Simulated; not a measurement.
TaN: equation of state with r2SCAN

Crystal: TaN.

```
Ta N
1.0
     0.00000    2.21132    2.21132
     2.21132    0.00000    2.21132
     2.21132    2.21132    0.00000
Ta N
1 1
Direct
  0.50000 0.50000 0.50000
  0.00000 0.00000 0.00000
```

The cell comes from a database or a generator and needn't be the stable form of this composition.

```
Program             : unnamed code
Task                : equation of state
Functional          : r2SCAN
Potentials or basis : all-electron LAPW, scalar-relativistic
Basis error allowed : 0.001 eV/atom
k mesh              : 10 × 10 × 10
Occupations         : fermi-dirac, width 0.05 eV
Spin                : no spin polarisation
```

```
Equilibrium volume                      : 10.62 Å³/atom
Bulk modulus                            : 349 GPa
Pressure derivative of the bulk modulus : 4.4
```

Energy against volume, from the lowest point:
| volume (Å³/atom) | energy (meV/atom) |
| --- | --- |
| 10.164 | 22.84 |
| 10.381 | 6.01 |
| 10.597 | 0.00 |
| 10.813 | 3.70 |
| 11.030 | 16.10 |
| 11.246 | 36.29 |
| 11.462 | 63.48 |

All runs of the series together: 110 s on 1 thread of Arm Neoverse V2, with other jobs on the host.

Spin-orbit coupling is left out, which matters for the levels of Ta.
